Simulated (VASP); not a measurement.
The system is KCaF3.

```
CELL_PARAMETERS angstrom
4.48173 0.00000 0.00000
0.00000 4.48173 0.00000
0.00000 0.00000 4.48173
ATOMIC_POSITIONS crystal
Ca 0.00000 0.00000 0.00000
K 0.50000 0.50000 0.50000
F 0.50000 0.00000 0.00000
F 0.00000 0.00000 0.50000
F 0.00000 0.50000 0.00000
```

The cell comes from a database or a generator and needn't be the stable form of this composition.

- Program: VASP 6.6.1
- Task: relaxation of cell and atoms
- Functional: LAK
- Potentials or basis: VASP PAW PBE potentials, release 64 (Ca_sv, K_sv, F)
- Cutoff: 600 eV
- k mesh: 6 × 6 × 6
- Occupations: gaussian, width 0.05 eV
- Spin: no spin polarisation

At the start: pressure -2.2 GPa; volume 18.00 Å³/atom.

Question: Where does the relaxation end?

Answer: Over 4 steps the energy falls by 6.0 meV/atom and the volume is 17.23 Å³/atom (-4.3 %); space group Pm-3m (No. 221, to 0.05 Å).

Step by step:
| step | energy change (eV) | largest force (eV/Å) | pressure (GPa) | volume (Å³) |
| --- | --- | --- | --- | --- |
| 1 | 0.0000 | 0.0000 | -2.23 | 90.02 |
| 2 | -0.0290 | 0.0000 | -0.42 | 86.80 |
| 3 | -0.0299 | 0.0000 | -0.10 | 86.31 |
| 4 | -0.0300 | 0.0000 | 0.00 | 86.16 |

Final structure:
```
CELL_PARAMETERS angstrom
4.41679 0.00000 0.00000
0.00000 4.41679 0.00000
0.00000 0.00000 4.41679
ATOMIC_POSITIONS crystal
Ca 0.00000 0.00000 0.00000
K 0.50000 0.50000 0.50000
F 0.50000 0.00000 0.00000
F 0.00000 0.00000 0.50000
F 0.00000 0.50000 0.00000
```

Caveat: the PAW data sets were made with another functional, which shifts forces and pressure a little.

Cost: the LAK cell relaxation behind this (5 atoms in its input) took 5.9 min (wall time) on one MPI rank of Intel Xeon 6975P-C (Granite Rapids). Command: `mpirun -np 1 vasp_std > vasp.out`. The host was shared with other jobs, which can slow a run.
